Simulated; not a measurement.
Several inputs for KBH4

Cell: a Materials Project structure (computed, not necessarily an observed phase).

```yaml
crystal:
  lattice:
    - [4.66337, 0.00000, 0.00000]
    - [0.00000, 4.67774, 0.00000]
    - [-0.00767, 0.00000, 6.54861]
  atoms:
    - { symbol: K, position: [0.75019, 0.75000, 0.75012] }
    - { symbol: K, position: [0.24981, 0.25000, 0.24988] }
    - { symbol: B, position: [0.25049, 0.25000, 0.74996] }
    - { symbol: B, position: [0.74951, 0.75000, 0.25004] }
    - { symbol: H, position: [0.53483, 0.75000, 0.14212] }
    - { symbol: H, position: [0.74955, 0.96359, 0.35808] }
    - { symbol: H, position: [0.96397, 0.75000, 0.14223] }
    - { symbol: H, position: [0.03603, 0.25000, 0.85777] }
    - { symbol: H, position: [0.25045, 0.03641, 0.64192] }
    - { symbol: H, position: [0.25045, 0.46359, 0.64192] }
    - { symbol: H, position: [0.46517, 0.25000, 0.85788] }
    - { symbol: H, position: [0.74955, 0.53641, 0.35808] }
```

Atom numbers follow the list; atoms alike are taken as one site, whose name carries the number of the first.

Reference run. The numbers come from a DFT calculation (PBE, plane waves and PAW, scalar-relativistic, 420 eV cutoff, Γ-centred 6×6×4 k-points, Fermi–Dirac smearing 0.02 eV).

It gives V_zz (10²¹ V/m²) H6 1.79 (η 0.00), K -0.17 (η 0.15), among others. Each of these runs changes the input as listed (caps on SCF iterations aside):

A. scf.convergence.dr2_threshold: not typed → 1e-16
B. scf.occupations.method: fermi_dirac → methfessel_paxton; scf.occupations.width: 0.02 → 0.01

Q: Which of these changes matter for the gradients?

A: 

```csv
run,H6 V_zz (η),K V_zz (η),"largest change of a gradient tensor, all atoms",note
A,1.79 (0.00),-0.17 (0.15),0.00,converged
B,1.79 (0.00),-0.17 (0.15),0.00,converged
```

None of them moves a gradient tensor by more than 0.01. Run A holds an SCF threshold far outside the usual range, which doesn't reach the result here.

On the reference run: The lattice is static: at room temperature BH₄ may turn and average the couplings of its hydrogen.

Timing: 3 timed runs behind this (inputs of 12 atoms) took 17 to 21 s of wall time each, on one thread of Arm Neoverse V1. Launch command: `dft run input.yaml --threads 1 --pin off --max-ram 2560MiB --backend cpu --events-out ev --progress --plain --runs-dir out`. The hosts were shared with other jobs. The program was a development build.
